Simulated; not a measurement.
CsBr: convergence with basis error

CsBr:

```xyz
2
Lattice="0.0000 3.6610 3.6610 3.6610 0.0000 3.6610 3.6610 3.6610 0.0000" Properties=species:S:1:pos:R:3 pbc="T T T"
Cs    0.0030   -0.0036    0.0099
Br    3.6840    3.6560    3.6688
```

The cell comes from a database or a generator and needn't be the stable form of this composition.

The cell isn't the ideal one: atoms moved at random, drawn with an rms of 0.02 Å.

* Program: an electronic-structure code
* Task: convergence study
* Functional: LDA
* Potentials or basis: all-electron LAPW, scalar-relativistic
* Cutoff: 66 eV (chosen from the basis error)
* Basis error allowed: 0.03 eV/atom
* k mesh: 4 × 4 × 4
* Occupations: fermi-dirac, width 0.05 eV
* Spin: no spin polarisation

These are the settings of the first run; the series varies basis error, with any setting tied to it.

Hardware: 1 thread of Arm Neoverse V1, on a shared host.

```
   basis error  energy less the tightest run, at zero smearing (meV/atom)  SCF cycles  CPU time (s)  peak memory (GiB)
  0.03 eV/atom                                                       8.23           7           5.3               0.21
  0.01 eV/atom                                                       2.83           7           7.5               0.22
 0.003 eV/atom                                                       0.80           7           9.9               0.24
 0.001 eV/atom                                                       0.22           7            11               0.26
0.0003 eV/atom                                                       0.05           8            16               0.28
0.0001 eV/atom                                                       0.00           8            22               0.31
```

Against the tightest run, the energy stays within 1 meV/atom from 0.003 eV/atom on. The tightest run that finished is the yardstick and may itself not be fully converged.

The runs don't all hold the same shells in valence.
